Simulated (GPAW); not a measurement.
A calculation with GPAW 26.7.0 of HfS (native input, Cartesian positions):

File run.py:

```python
from ase.io import read
from gpaw import PW
from gpaw.dft import DFT

atoms = read('HfS.xyz')

dft = DFT(atoms,
          mode=PW(600),
          xc='PBE',
          kpts={'size': (9, 9, 8), 'gamma': True},
          occupations={'name': 'fermi-dirac', 'width': 0.05},
          nbands=19,
          convergence={'density': 1e-05, 'energy': 1e-05},
          maxiter=150,
          txt='gpaw.txt')
print(f'Energy: {dft.calculate_energy():.6f} eV')
print('Forces (eV/A):')
print(dft.calculate_forces().round(4))
print('Stress (eV/A^3):', dft.calculate_stress().round(6))
dft.write_gpw_file('gs.gpw')
```

File HfS.xyz:

```xyz
2
Lattice="3.3851959966 0.0000000000 0.0000000000 -1.6925979983 2.9316657298 0.0000000000 0.0000000000 0.0000000000 3.4292359600" Properties=species:S:1:pos:R:3 pbc="T T T"
Hf     0.0000000000      0.0000000000      0.0000000000
S      1.6925979985      0.9772219098      1.7146179800
```

Potentials or basis: GPAW PAW data sets (gpaw-data 1.2.1), pw.

Run with:

```bash
$ OMP_NUM_THREADS=1 python run.py
```

The cell comes from a database or a generator and needn't be the stable form of this composition.

Task: Write the same calculation in another form: ASE script, structure typed inline.

Result: As run:

The input run.py:

```python
from ase import Atoms
from ase.dft.bandgap import bandgap
from ase.io import write
from ase.units import Bohr, GPa
from gpaw import GPAW, PW
from gpaw.elf import elf_from_dft_calculation

atoms = Atoms(['Hf', 'S'],
              cell=[[3.3851959966, 0.0, 0.0],
                    [-1.6925979983, 2.9316657298, 0.0],
                    [0.0, 0.0, 3.42923596]],
              scaled_positions=[[0.0, 0.0, 0.0],
                                [0.6666666667, 0.3333333333, 0.5]],
              pbc=True)

calc = GPAW(mode=PW(600),
            xc='PBE',
            kpts={'size': (9, 9, 8), 'gamma': True},
            occupations={'name': 'fermi-dirac', 'width': 0.05},
            nbands=19,
            convergence={'density': 1e-05, 'energy': 1e-05},
            maxiter=150,
            txt='gpaw.txt')
atoms.calc = calc
energy = atoms.get_potential_energy()
forces = atoms.get_forces()
stress = atoms.get_stress()
calc.write('gs.gpw')
write('result.traj', atoms)
print(f'Energy: {energy:.6f} eV')
print('Forces (eV/A):')
print(forces.round(4))
print('Stress (GPa):', (stress / GPa).round(3))
print('Fermi level:', round(calc.get_fermi_level(), 4), 'eV')
print(f'Gap: {bandgap(calc)[0]:.4f} eV, direct: {bandgap(calc, direct=True)[0]:.4f} eV')

# fields on the real-space grid
write('density.cube', atoms, data=calc.get_pseudo_density() * Bohr**3)
write('potential.cube', atoms, data=calc.get_electrostatic_potential())
write('elf.cube', atoms, data=elf_from_dft_calculation(calc).data)
```

Potentials or basis: GPAW PAW data sets (gpaw-data 1.2.1), pw.

Launch:

```bash
$ OMP_NUM_THREADS=1 python run.py
```

Both were run:

|  | native input, Cartesian positions | ASE script, structure typed inline |
| --- | --- | --- |
| Pressure | 2.6 GPa | 2.6 GPa |
| Band gap on the k mesh | none (metal or under the smearing width) | none (metal or under the smearing width) |

Keys that steer only the numerical path or the files written may differ.

Time and hardware: of two timed runs behind this (PBE single point; inputs of 2 atoms), the shorter took 14 s of wall time and the longer 15 s, on one thread of Arm Neoverse V2. The hosts were shared with other jobs, which can slow a run.
